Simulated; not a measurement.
**¹⁷O NMR of the central transition in LiAlPHO5**

Cell: a computed structure from the Materials Project (it need not be an observed phase), atoms as given.

Space group P-1 (No. 2); a = 5.0926, b = 5.2617, c = 7.1130 Å, α = 106.75°, β = 109.22°, γ = 97.91°.

```csv
site,Wyckoff,site symmetry,x,y,z
Li,2i,1,0.7500,0.3940,0.3132
Al3,1a,-1,0.0000,0.0000,0.0000
Al4,1b,-1,0.0000,0.0000,0.5000
H,2i,1,0.3379,0.0708,0.8475
P,2i,1,0.3272,0.6431,0.2652
O9,2i,1,0.6975,0.6657,0.8415
O11,2i,1,0.3551,0.2402,0.5774
O13,2i,1,0.8746,0.3236,0.6101
O15,2i,1,0.2639,0.7925,0.1038
O17,2i,1,0.1360,0.9577,0.7744
```

One atom of each set is listed.

Method: Kohn–Sham DFT, r2SCAN, plane waves and PAW, scalar-relativistic, 500 eV cutoff, Γ-centred 5×5×4 k-points, Fermi–Dirac smearing 0.02 eV.

¹⁷O has I = 5/2 and Q = -25.58 mb (Pyykkö 2018); at 11.7 T its Larmor frequency is ν₀ = 67.6 MHz. Only the quadrupole interaction is simulated: positions count from each site's isotropic chemical shift, and J coupling is left out, as are shift anisotropy and dipolar coupling, which fast spinning averages.

(1) Give C_Q, η, the quadrupolar product P_Q = |C_Q|(1 + η²/3)^½, the second-order isotropic shift and the breadth of the pattern (fast magic-angle spinning) for each O site.

## Answers

(1) 

```
site                                                             first shell  C_Q (MHz)     η  P_Q (MHz)  δ_QIS (ppm)  breadth (kHz)
  O9                           1 P at 1.55 Å, 1 Al at 1.93 Å, 1 Li at 2.11 Å      -6.33  0.34       6.45        -54.7           8.52
 O11      1 P at 1.54 Å, 1 Al at 1.87 Å, 1 Li at 2.07 Å; also 1 Li at 3.34 Å      -6.50  0.04       6.50        -55.6           8.14
 O13                      1 P at 1.56 Å, 1 Al at 1.94 Å, 2 Li at 2.06–2.15 Å      -6.03  0.23       6.08        -48.6           7.46
 O15  1 P at 1.55 Å, 1 Al at 1.94 Å; also 1 H at 1.93 Å, 2 Li at 2.82–3.33 Å      -6.21  0.26       6.28        -51.9           8.00
 O17                      1 H at 0.99 Å, 2 Al at 1.92–1.93 Å, 1 Li at 2.00 Å      -6.64  0.74       7.22        -68.4           10.6
```

δ_QIS = −(ν_Q²/30ν₀²)[I(I+1) − 3/4](1 + η²/3) × 10⁶ ppm with ν_Q = 3|C_Q|/[2I(2I−1)]; it falls as 1/B₀² in ppm, and the breadth as 1/B₀ in kHz.

At O9, O11 and O13 V_zz points along its shortest bond, to P (within 7°) in each case. At O15 V_zz points along the shorter of its two bonds, to P (within 7°). At O17 V_zz points along its shortest bond, to H (within 4°).

At this cell the r2SCAN pressure is -6 GPa, so with r2SCAN the cell would shrink if it were relaxed. The entry's cell may itself be off. The largest force is 0.7 eV/Å, so the atoms aren't at the calculated equilibrium and relaxing them would move these values.

Hardware: 1 thread of Intel Xeon Platinum 8375C CPU @ 2.90GHz (Ice Lake) (x86_64; 48 cores open to the job, memory cap 2.5 GiB, no GPU), a shared host with a load of 0.6 a core. Wall time 72 s, CPU time 72 s, peak memory 1.1 GiB.
